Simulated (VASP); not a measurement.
# Ga (P2_1/m) in VASP: further runs

One crystal, Ga, is run at these levels: r2SCAN; tasks: single point.

Program: VASP 6.6.1. These are calculated values, not measurements. Logs are shortened: lines on timing, memory, paths and dates and some standing lists are left out, and cuts for length are marked.

**1. The structure**

The structure is monoclinic, space group P2_1/m (No. 11). Conventional cell: a = 2.778 Å, b = 3.282 Å, c = 4.210 Å, α = 90.00°, β = 108.61°, γ = 90.00°. Ga (site symmetry m) is surrounded by 8 Ga at 2.71 to 2.84 Å.

This isn't the form of Ga at room conditions, which is orthorhombic.

**2. Single point, r2SCAN**

INCAR reads:

```
SYSTEM = Ga
PREC = Accurate ; ENCUT = 200
EDIFF = 1E-6 ; ISMEAR = -1
SIGMA = 0.2 ; LREAL = .FALSE.
LASPH = .TRUE. ; NELM = 100
ALGO = Normal ; ISIF = 2
LWAVE = .FALSE. ; LCHARG = .FALSE.
METAGGA = R2SCAN ; LMIXTAU = .TRUE.
ADDGRID = .FALSE.
```

KPOINTS reads:

```
Automatic mesh
0
G
  7 6 5
  0 0 0
```

POSCAR reads:

```
Ga
1.0
    2.7784220849      0.0000000000      0.0000000000
    0.0000000000      3.2816087900      0.0000000000
   -1.3434310986      0.0000000000      3.9902731763
Ga
2
Direct
    0.1345962700      0.7500000000      0.7701668300
    0.8654037300      0.2500000000      0.2298331700
```

Potentials or basis: VASP PAW PBE potentials, release 64 (Ga_d).

Started as:

```
$ cat potpaw_PBE.64/Ga_d/POTCAR > POTCAR
$ mpirun -np 1 vasp_std > vasp.out
```

OUTCAR:

```text
SYSTEM = Ga
   PREC = Accurate
   ENCUT = 200
   EDIFF = 1E-6
   ISMEAR = -1
   LREAL = .FALSE.
   LASPH = .TRUE.
   NELM = 100
   ISIF = 2
   METAGGA = R2SCAN

 Found     72 irreducible k-points:

 Following reciprocal coordinates:
            Coordinates               Weight
  0.000000  0.000000  0.000000      1.000000
  0.142857  0.000000 -0.000000      2.000000
  0.285714  0.000000 -0.000000      2.000000
  0.428571  0.000000 -0.000000      2.000000
  0.000000  0.166667  0.000000      2.000000
  0.142857  0.166667 -0.000000      4.000000
   k-points           NKPTS =     72   k-points in BZ     NKDIM =     72   number of bands    NBANDS=     17
   number of dos      NEDOS =    301   number of ions     NIONS =      2
   total plane-waves  NPLWV =   4480
   dimension x,y,z NGX =    14 NGY =   16 NGZ =   20
   dimension x,y,z NGXF=    28 NGYF=   32 NGZF=   40
   ions per type =               2
   NGX,Y,Z   is equivalent  to a cutoff of   8.38,  8.11,  7.90 a.u.
   NGXF,Y,Z  is equivalent  to a cutoff of  16.75, 16.21, 15.79 a.u.
 SYSTEM =  Ga
   PREC   = accura    normal or accurate (medium, high low for compatibility)
   ISTART =      0    job   : 0-new  1-cont  2-samecut
   ICHARG =      2    charge: 1-file 2-atom 10-const
   ISPIN  =      1    spin polarized calculation?
   LNONCOLLINEAR =      F non collinear calculations
   LSORBIT =      F    spin-orbit coupling
   LASPH  =      T    aspherical Exc in radial PAW
   ENCUT  =  200.0 eV  14.70 Ry    3.83 a.u.   3.20  3.78  4.86*2*pi/ulx,y,z
   NELM   =    100;   NELMIN=  2; NELMDL= -5     # of ELM steps
   EDIFF  = 0.1E-05   stopping-criterion for ELM
   LREAL  =      F    real-space projection
   EDIFFG = 0.1E-04   stopping-criterion for IOM
   NSW    =      0    number of steps for IOM
   IBRION =     -1    ionic relax: 0-MD 1-quasi-New 2-CG
   NFREE  =      0    steps in history (QN), initial steepest desc. (CG)
   ISIF   =      2    stress and relaxation
   ISYM   =      2    0-nonsym 1-usesym 2-fastsym
   POTIM  = 0.5000    time-step for ionic-motion
   TEBEG  =    0.0;   TEEND  =   0.0 temperature during run
   PSTRESS=    0.0 pullay stress
   NELECT =      26.0000    total number of electrons
   NUPDOWN=      -1.0000    fix difference up-down
   EMIN   =  10.00;   EMAX   =-10.00  energy-range for DOS
   EFERMI =   0.00;   METHOD = LEGACY
   ISMEAR =    -1;   SIGMA  =   0.20  broadening in eV -4-tet -1-fermi 0-gaus
   EFERMI_NEDOS =   21; number of points for ismear=-14 and -15
   IALGO  =     38    algorithm
   IMIX   =      4    mixing-type and parameters
     AMIX     =   0.40;   BMIX     =  1.00
     AMIX_MAG =   1.60;   BMIX_MAG =  1.00
  volume/ion in A,a.u.               =      18.19       122.76
  Fermi-wavevector in a.u.,A,eV,Ry     =   1.463648  2.765894 29.147302  2.142266
  Thomas-Fermi vector in A             =   2.579718
   LORBIT       =      0    0 simple, 1 ext, 2 COOP (PROOUT), +10 PAW based schemes
   METAGGA = R2SCAN    functional components
   LHFCALC =     F    Hartree Fock is set to
   AEXX    =    0.0000 exact exchange contribution
   IVDW    =     0    specifies the selected vdW correction
   LEPSILON=     F    determine dielectric tensor
   LRPA    =     F    only Hartree local field effects (RPA)
 non-spin polarized calculation
  energy-cutoff  :      200.00
  volume of cell :       36.38
 maximum number of plane-waves:       244
 NGX is ok and might be reduce to    14
   NGX =  7   NGY =  7   NGZ =  9

 number of electron      26.0000092 magnetization

 Free energy of the ion-electron system (eV)
  ---------------------------------------------------
  ext. energy  EPLUGINS =         0.00000000
  ---------------------------------------------------
  free energy    TOTEN  =       -21.62945339 eV

  energy without entropy =      -21.52616611  energy(sigma->0) =      -21.57780975

 E-fermi :   5.7853     XC(G=0): -12.1857

 val. band max:        5.7769514741   @ k =  -0.2857   0.1667   0.4000
 cond. band min:       5.8066454760   @ k =  -0.1429   0.3333   0.4000
 fundamental gap:      0.0296940019
 Fermi energy:         5.7853169497

 k-point     1 :       0.0000    0.0000    0.0000
  band No.  band energies     occupation
      1     -10.5568      2.00000
      2     -10.4809      2.00000
      3     -10.4517      2.00000
      4     -10.4236      2.00000
      5     -10.2638      2.00000
      6     -10.1894      2.00000
[... 9 lines left out ...]
     16      15.4133      0.00000
     17      16.6178      0.00000

 k-point     2 :       0.1429    0.0000   -0.0000
  band No.  band energies     occupation
      1     -10.5466      2.00000
      2     -10.4369      2.00000
      3     -10.4153      2.00000
      4     -10.3760      2.00000
      5     -10.2736      2.00000
      6     -10.2217      2.00000
[... 9 lines left out ...]
     16      12.1495      0.00000
     17      13.1718      0.00000

 k-point     3 :       0.2857    0.0000   -0.0000
  band No.  band energies     occupation
      1     -10.5039      2.00000
      2     -10.4534      2.00000
      3     -10.3911      2.00000
      4     -10.3581      2.00000
      5     -10.3547      2.00000
      6     -10.2469      2.00000
[... 9 lines left out ...]
     16       9.8193      0.00000
     17      13.4946      0.00000

 k-point     4 :       0.4286    0.0000   -0.0000
  band No.  band energies     occupation
      1     -10.4869      2.00000
      2     -10.4752      2.00000
      3     -10.4305      2.00000
      4     -10.4082      2.00000
      5     -10.3858      2.00000
      6     -10.2845      2.00000
[... 9 lines left out ...]
     16      11.6866      0.00000
     17      15.4613      0.00000

 k-point     5 :       0.0000    0.1667    0.0000
  band No.  band energies     occupation
      1     -10.5761      2.00000
      2     -10.5202      2.00000
      3     -10.5147      2.00000
      4     -10.4337      2.00000
      5     -10.2920      2.00000
      6     -10.2706      2.00000
[... 9 lines left out ...]
     16      14.4587      0.00000
     17      15.2607      0.00000

 k-point     6 :       0.1429    0.1667   -0.0000
  band No.  band energies     occupation
      1     -10.5063      2.00000
      2     -10.4857      2.00000
      3     -10.4124      2.00000
      4     -10.3590      2.00000
      5     -10.3267      2.00000
      6     -10.2936      2.00000
[... 9 lines left out ...]
     16      13.0640      0.00000
     17      14.0583      0.00000

 [... further k-points ...]

------------------------ aborting loop because EDIFF is reached ----------------------------------------

  FORCE on cell =-STRESS in cart. coord.  units (eV):
  Direction    XX          YY          ZZ          XY          YZ          ZX
  --------------------------------------------------------------------------------------
  -------------------------------------------------------------------------------------
  Total      -17.1398435    -17.0212256    -17.4778517      0.0000000      0.0000000     -0.0174213
  in kB     -754.7963243   -749.5726843   -769.6813726      0.0000000      0.0000000     -0.7671890
  external PRESSURE =    -758.0167937 kB  Pullay stress =       0.0000000 kB

 VOLUME and BASIS-vectors are now :
 -----------------------------------------------------------------------------
  energy-cutoff  :      200.00
  volume of cell :       36.38
      direct lattice vectors                 reciprocal lattice vectors
     2.778422085  0.000000000  0.000000000     0.359916517  0.000000000  0.121175424
     0.000000000  3.281608790  0.000000000     0.000000000  0.304728584  0.000000000
    -1.343431099  0.000000000  3.990273176     0.000000000  0.000000000  0.250609408

 POSITION                                       TOTAL-FORCE (eV/Angst)
 -----------------------------------------------------------------------------------
     -0.66070      2.46121      3.07318        -0.014414     -0.000000     -0.061131
      2.09569      0.82040      0.91710         0.014414      0.000000      0.061131
 -----------------------------------------------------------------------------------
    total drift:                               -0.000000     -0.000000      0.000000

  FREE ENERGIE OF THE ION-ELECTRON SYSTEM (eV)
  ---------------------------------------------------
  free  energy   TOTEN  =       -21.6294533891 eV

  energy  without entropy=      -21.5261661119  energy(sigma->0) =      -21.57780975
```

stdout:

```text
POSCAR found type information on POSCAR Ga
 POSCAR found :  1 types and       2 ions
 scaLAPACK will be used
 -----------------------------------------------------------------------------
|                                                                             |
|                                                                             |
|     You enforced a specific xc type in the INCAR file but a different       |
|     I HOPE YOU KNOW WHAT YOU ARE DOING!                                     |
|                                                                             |
 -----------------------------------------------------------------------------

 LDA part: xc-table for (None), standard interpolation
 POSCAR, INCAR and KPOINTS ok, starting setup
 FFT: planning ... GRIDC
 FFT: planning ... GRID_SOFT
 FFT: planning ... GRID
 WAVECAR not read
 entering main loop
```

Run time: 22 s. Hardware: 1 thread of Intel Xeon 6975P-C (Granite Rapids), shared host; peak memory 0.12 GiB.

The run converged, but a check on its numbers failed (symmetry, net force, bounds or a known fault of this set-up), so they aren't taken as properties of the crystal.

Caveat: the cutoff lies under the usual one of these potentials, so the numbers hold a large basis-set error; the pressure on the cell as given is tens of GPa; the PAW data sets were made with another functional, which shifts forces and pressure a little.

**3. Single point, r2SCAN**

Changes to INCAR since step 2:

```diff
@@ -1,3 +1,3 @@
 SYSTEM = Ga
-PREC = Accurate ; ENCUT = 200
+PREC = Accurate ; ENCUT = 600
 EDIFF = 1E-6 ; ISMEAR = -1
```

KPOINTS reads:

```
Automatic mesh
0
G
  4 4 3
  0 0 0
```

POSCAR is that of step 2.

Potentials or basis: VASP PAW PBE potentials, release 64 (Ga_d).

Started as:

```
$ cat potpaw_PBE.64/Ga_d/POTCAR > POTCAR
$ mpirun -np 1 vasp_std > vasp.out
```

Wall time 27 s (1 thread of Intel Xeon 6975P-C (Granite Rapids), shared host); peak memory 0.17 GiB.

The run converged, but some of its settings lie outside the range that counts as converged, so its numbers aren't taken as properties of the crystal.

What came out:

- Free energy: -22.8232 eV
- Pressure: -0.6 GPa
- Largest force: 0.124 eV/Å
- Band gap on the k mesh: none (metal or under the smearing width)

Caveat: the k mesh is coarse (spacing up to 0.60 Å⁻¹), so the values aren't converged; the PAW data sets were made with another functional, which shifts forces and pressure a little.

**4. Single point, r2SCAN**

Changes to INCAR since step 3:

```diff
@@ -1,3 +1,3 @@
 SYSTEM = Ga
-PREC = Accurate ; ENCUT = 600
+PREC = Accurate ; ENCUT = 250
 EDIFF = 1E-6 ; ISMEAR = -1
```

KPOINTS reads:

```
Automatic mesh
0
G
  7 6 5
  0 0 0
```

POSCAR is that of step 3.

Potentials or basis: VASP PAW PBE potentials, release 64 (Ga_d).

Started as:

```
$ cat potpaw_PBE.64/Ga_d/POTCAR > POTCAR
$ mpirun -np 1 vasp_std > vasp.out
```

OUTCAR:

```text
SYSTEM = Ga
   PREC = Accurate
   ENCUT = 250
   EDIFF = 1E-6
   ISMEAR = -1
   LREAL = .FALSE.
   LASPH = .TRUE.
   NELM = 100
   ISIF = 2
   METAGGA = R2SCAN

 Found     72 irreducible k-points:

 Following reciprocal coordinates:
            Coordinates               Weight
  0.000000  0.000000  0.000000      1.000000
  0.142857  0.000000 -0.000000      2.000000
  0.285714  0.000000 -0.000000      2.000000
  0.428571  0.000000 -0.000000      2.000000
  0.000000  0.166667  0.000000      2.000000
  0.142857  0.166667 -0.000000      4.000000
   k-points           NKPTS =     72   k-points in BZ     NKDIM =     72   number of bands    NBANDS=     17
   number of dos      NEDOS =    301   number of ions     NIONS =      2
   total plane-waves  NPLWV =   6048
   dimension x,y,z NGX =    14 NGY =   18 NGZ =   24
   dimension x,y,z NGXF=    28 NGYF=   36 NGZF=   48
   ions per type =               2
   NGX,Y,Z   is equivalent  to a cutoff of   8.38,  9.12,  9.48 a.u.
   NGXF,Y,Z  is equivalent  to a cutoff of  16.75, 18.24, 18.95 a.u.
 SYSTEM =  Ga
   PREC   = accura    normal or accurate (medium, high low for compatibility)
   ISTART =      0    job   : 0-new  1-cont  2-samecut
   ICHARG =      2    charge: 1-file 2-atom 10-const
   ISPIN  =      1    spin polarized calculation?
   LNONCOLLINEAR =      F non collinear calculations
   LSORBIT =      F    spin-orbit coupling
   LASPH  =      T    aspherical Exc in radial PAW
   ENCUT  =  250.0 eV  18.37 Ry    4.29 a.u.   3.58  4.23  5.43*2*pi/ulx,y,z
   NELM   =    100;   NELMIN=  2; NELMDL= -5     # of ELM steps
   EDIFF  = 0.1E-05   stopping-criterion for ELM
   LREAL  =      F    real-space projection
   EDIFFG = 0.1E-04   stopping-criterion for IOM
   NSW    =      0    number of steps for IOM
   IBRION =     -1    ionic relax: 0-MD 1-quasi-New 2-CG
   NFREE  =      0    steps in history (QN), initial steepest desc. (CG)
   ISIF   =      2    stress and relaxation
   ISYM   =      2    0-nonsym 1-usesym 2-fastsym
   POTIM  = 0.5000    time-step for ionic-motion
   TEBEG  =    0.0;   TEEND  =   0.0 temperature during run
   PSTRESS=    0.0 pullay stress
   NELECT =      26.0000    total number of electrons
   NUPDOWN=      -1.0000    fix difference up-down
   EMIN   =  10.00;   EMAX   =-10.00  energy-range for DOS
   EFERMI =   0.00;   METHOD = LEGACY
   ISMEAR =    -1;   SIGMA  =   0.20  broadening in eV -4-tet -1-fermi 0-gaus
   EFERMI_NEDOS =   21; number of points for ismear=-14 and -15
   IALGO  =     38    algorithm
   IMIX   =      4    mixing-type and parameters
     AMIX     =   0.40;   BMIX     =  1.00
     AMIX_MAG =   1.60;   BMIX_MAG =  1.00
  volume/ion in A,a.u.               =      18.19       122.76
  Fermi-wavevector in a.u.,A,eV,Ry     =   1.463648  2.765894 29.147302  2.142266
  Thomas-Fermi vector in A             =   2.579718
   LORBIT       =      0    0 simple, 1 ext, 2 COOP (PROOUT), +10 PAW based schemes
   METAGGA = R2SCAN    functional components
   LHFCALC =     F    Hartree Fock is set to
   AEXX    =    0.0000 exact exchange contribution
   IVDW    =     0    specifies the selected vdW correction
   LEPSILON=     F    determine dielectric tensor
   LRPA    =     F    only Hartree local field effects (RPA)
 non-spin polarized calculation
  energy-cutoff  :      250.00
  volume of cell :       36.38
 maximum number of plane-waves:       338
   NGX =  7   NGY =  9   NGZ = 11

 number of electron      26.0000051 magnetization

 Free energy of the ion-electron system (eV)
  ---------------------------------------------------
  ext. energy  EPLUGINS =         0.00000000
  ---------------------------------------------------
  free energy    TOTEN  =       -22.67205965 eV

  energy without entropy =      -22.56947076  energy(sigma->0) =      -22.62076521

 E-fermi :   5.7955     XC(G=0): -12.2469

 val. band max:        5.7793530044   @ k =  -0.2857   0.1667   0.4000
 cond. band min:       5.8185385456   @ k =  -0.1429   0.3333   0.4000
 fundamental gap:      0.0391855413
 Fermi energy:         5.7954556115

 k-point     1 :       0.0000    0.0000    0.0000
  band No.  band energies     occupation
      1     -10.0703      2.00000
      2     -10.0541      2.00000
      3      -9.9931      2.00000
      4      -9.9830      2.00000
      5      -9.7168      2.00000
      6      -9.7159      2.00000
[... 9 lines left out ...]
     16      15.4398      0.00000
     17      16.6323      0.00000
[... 81 lines left out ...]
 k-point     6 :       0.1429    0.1667   -0.0000
  band No.  band energies     occupation
      1     -10.0544      2.00000
      2      -9.9835      2.00000
      3      -9.9493      2.00000
      4      -9.8912      2.00000
      5      -9.8114      2.00000
      6      -9.7674      2.00000
[... 9 lines left out ...]
     16      13.0816      0.00000
     17      14.0898      0.00000

 [... further k-points ...]

------------------------ aborting loop because EDIFF is reached ----------------------------------------

  FORCE on cell =-STRESS in cart. coord.  units (eV):
  Direction    XX          YY          ZZ          XY          YZ          ZX
  --------------------------------------------------------------------------------------
  -------------------------------------------------------------------------------------
  Total       -1.9092843     -1.6707926     -2.3129606      0.0000000      0.0000000     -0.0572723
  in kB      -84.0801581    -73.5775762   -101.8570655      0.0000000      0.0000000     -2.5221288
  external PRESSURE =     -86.5049332 kB  Pullay stress =       0.0000000 kB

 VOLUME and BASIS-vectors are now :
 -----------------------------------------------------------------------------
  energy-cutoff  :      250.00
  volume of cell :       36.38
      direct lattice vectors                 reciprocal lattice vectors
     2.778422085  0.000000000  0.000000000     0.359916517  0.000000000  0.121175424
     0.000000000  3.281608790  0.000000000     0.000000000  0.304728584  0.000000000
    -1.343431099  0.000000000  3.990273176     0.000000000  0.000000000  0.250609408

 POSITION                                       TOTAL-FORCE (eV/Angst)
 -----------------------------------------------------------------------------------
     -0.66070      2.46121      3.07318         0.000521      0.000000     -0.110820
      2.09569      0.82040      0.91710        -0.000521      0.000000      0.110820
 -----------------------------------------------------------------------------------
    total drift:                               -0.000000      0.000000      0.000000

  FREE ENERGIE OF THE ION-ELECTRON SYSTEM (eV)
  ---------------------------------------------------
  free  energy   TOTEN  =       -22.6720596508 eV

  energy  without entropy=      -22.5694707623  energy(sigma->0) =      -22.62076521
```

It took 27 s on 1 thread of Intel Xeon 6975P-C (Granite Rapids), shared host; peak memory 0.12 GiB.

The run converged, but a check on its numbers failed (symmetry, net force, bounds or a known fault of this set-up), so they aren't taken as properties of the crystal.

Caveat: the cutoff lies under the usual one of these potentials, so the numbers hold a large basis-set error; the PAW data sets were made with another functional, which shifts forces and pressure a little.

**5. Single point, r2SCAN**

Changes to INCAR since step 4:

```diff
@@ -1,3 +1,3 @@
 SYSTEM = Ga
-PREC = Accurate ; ENCUT = 250
+PREC = Accurate ; ENCUT = 350
 EDIFF = 1E-6 ; ISMEAR = -1
```

KPOINTS is that of step 4.

POSCAR is that of step 4.

Started as:

```
$ cat potpaw_PBE.64/Ga_d/POTCAR > POTCAR
$ mpirun -np 1 vasp_std > vasp.out
```

It took 48 s on 1 thread of Intel Xeon 6975P-C (Granite Rapids), shared host; peak memory 0.14 GiB.

These settings aren't checked as converged: the numbers below hold their error.

What came out:

- Free energy: -22.7262 eV
- Pressure: -0.1 GPa
- Largest force: 0.118 eV/Å
- Band gap on the k mesh: none (metal or under the smearing width)

Caveat: the cutoff is under 1.25 times the usual one of these potentials, so pressure, stress and relaxed cells hold a basis-set (Pulay) error; the PAW data sets were made with another functional, which shifts forces and pressure a little.

(Continued in part 2 of 2.)
